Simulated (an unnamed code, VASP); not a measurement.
## Two plane-wave programs on InPd

```
In Pd
1.0
     3.27188    0.00000    0.00000
     0.00000    3.27188    0.00000
     0.00000    0.00000    3.27188
In Pd
1 1
Cartesian
  0.0000 0.0000 0.0000
  1.6359 1.6359 1.6359
```

The cell comes from a database or a generator and needn't be the stable form of this composition.

Alike in both runs: task relaxation of cell and atoms; functional RPBE; dispersion D3(BJ); k mesh 8 × 8 × 8; occupations fermi-dirac, width 0.05 eV; no spin polarisation.

```csv
,VASP,unnamed code
version,VASP 6.6.1,unnamed code
potentials or method,"VASP PAW PBE potentials, release 64 (In_d, Pd)",unnamed-code PAW
plane-wave cutoff (eV),600,420
valence electrons in the cell,23,31
```

```csv
,VASP,unnamed code,unnamed code less VASP
"gap on the k mesh at the Fermi level, each at its own relaxed structure (eV)",none,none,-
relaxed volume (Å³/atom),14.85,14.82,-0.032
relaxed cell length with the largest relative difference (Å),3.097,3.095,-0.0022
energy change over the relaxation (meV/atom),-258,-262,-3.5
```

A gap of «none» marks a metal or a gap that the smearing closes. The two sets of potentials don't hold the same shells in valence.

Caveats: the volume moved by over 15 %; pairwise dispersion overbinds metals, which lowers pressure and volume; the PAW data sets were made with another functional, which shifts forces and pressure a little (VASP); the plane-wave basis is chosen anew once the cell has moved, so the energies of steps on either side of that aren't comparable (unnamed code); the PAW data sets come from PBE, with cores solved anew for the run's functional, which leaves a small shift of forces and pressure (unnamed code).

Run times:

- unnamed code: 4.6 s of wall time on 2 threads of an Arm Neoverse V1, started by `dft run input.yaml --threads 2 --pin off --max-ram 5632MiB --backend cpu --events-out ev --progress --plain --runs-dir out`.

Each time is that of a single run on a shared host, so it is rough. The unnamed code's time covers its whole relaxation, of 5 steps. The unnamed code was a development build. These times show the scale of the cost.
